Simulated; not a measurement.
HfPd:

```
Hf Pd
1.0
     3.30558    0.00000    0.00000
     0.00000    3.30558    0.00000
     0.00000    0.00000    3.30558
Hf Pd
1 1
Direct
  0.00000 0.00000 0.00000
  0.50000 0.50000 0.50000
```

The cell comes from a database or a generator and needn't be the stable form of this composition.

| Item | Value |
| --- | --- |
| Program | unnamed code |
| Task | relaxation of cell and atoms |
| Functional | BLYP |
| Dispersion | D3(BJ) |
| Potentials or basis | built-in PAW |
| Cutoff | 420 eV (not typed: the program's choice for these potentials) |
| k mesh | 8 × 8 × 8 |
| Occupations | fermi-dirac, width 0.05 eV |
| Spin | no spin polarisation |

At the start: volume 18.06 Å³/atom.

Question: Where does the relaxation end?

Answer: It ends after 4 steps and the volume is 17.77 Å³/atom (-1.6 %); space group Pm-3m (No. 221, to 0.05 Å).

The path:
| step | energy change (eV) | largest force (eV/Å) | volume (Å³) |
| --- | --- | --- | --- |
| 1 | 0.0000 | 0.0000 | 36.12 |
| 2 | -0.0048 | 0.0000 | 35.58 |
| 3 | -0.0049 | 0.0000 | 35.54 |
| 4 | -0.0047 | 0.0000 | 35.54 |

Final structure:
```
CELL_PARAMETERS angstrom
3.28776 0.00000 0.00000
0.00000 3.28776 0.00000
0.00000 0.00000 3.28776
ATOMIC_POSITIONS crystal
Hf 0.00000 0.00000 0.00000
Pd 0.50000 0.50000 0.50000
```

Caveat: the plane-wave basis is chosen anew once the cell has moved, so the energies of steps on either side of that aren't comparable; pairwise dispersion overbinds metals, which lowers pressure and volume; the PAW data sets come from PBE, with cores solved anew for the run's functional, which leaves a small shift of forces and pressure.

Timing: the BLYP+D3(BJ) cell relaxation behind this (2 atoms in its input) needed 6 s of wall time on 2 threads of Intel Xeon Platinum 8175M (Skylake/Cascade Lake), with a peak memory of 0.39 GiB. Launch command: `dft run input.yaml --threads 2 --pin off --max-ram 5632MiB --backend cpu --events-out ev --progress --plain --runs-dir out`. The host was shared with other jobs. The program was a development build.
